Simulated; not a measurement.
AlN: energy above lowest point against volume scale

Free energy against uniform scaling of the volume at fixed shape and fractions; periodic cell, basis, potentials, k mesh and filling as listed. The results are calculated, by an electronic-structure code.

The cell before it is scaled or strained (space group Fm-3m, No. 225):
```
CELL_PARAMETERS angstrom
0.00000 1.96900 1.96900
1.96900 0.00000 1.96900
1.96900 1.96900 0.00000
ATOMIC_POSITIONS crystal
Al 0.00000 0.00000 0.00000
N 0.50000 0.50000 0.50000
```

Settings of every row: functional PBEsol; dispersion none; potentials all-electron LAPW; k mesh 7x7x7; k shift 0x0x0; occupations fixed; smearing width 0 eV; spin none; relativity scalar; SCF threshold exponent -6.

Limits: minimum outside the range.

```
row  volume scale  V (Å³/atom)  energy above lowest point (meV/atom)
  1          0.92        7.023                                 202.1
  2          0.96        7.328                                 107.8
  3             1        7.634                                     ?
  4          1.04        7.939                                  11.8
  5          1.08        8.244                                     0
```

Question: what energy above lowest point should row 3 give?

Worked fit of energy above lowest point. Take u = (V_r/V)^(2/3) − 1 with V_r = 7.6335 Å³ an atom, which is twice the finite (Eulerian) strain; such expansions in the strain, on which the Birch-Murnaghan equation of state is built, carry the rest volume and the bulk modulus. The shown rows have u = 0.05714, 0.0276, -0.02582, -0.05. Least squares give energy above lowest point = 46.2 + 1766.3 × u + 16840 × u² meV/atom; a straight line predicts inner rows, each left out in turn, worse (root mean square 28 against 0.056 meV/atom). All shown rows lie on it to the printed digit. The withheld row has u = -4e-05, so the fit gives 46.2 + 1766.3 × (-4e-05) + 16840 × (-4e-05)² = 46.1 meV/atom.

The calculation gave 46.2 meV/atom. The fit lies 0.1 meV/atom (0.049 % of the column's range) below it, one unit of the last digit.

Run times: 5 timed runs behind this (inputs of 2 atoms) needed 2.2 to 2.9 s of wall time each (median 2.3 s), on one thread of Arm Neoverse V1. The hosts were shared, and the program was a development build.
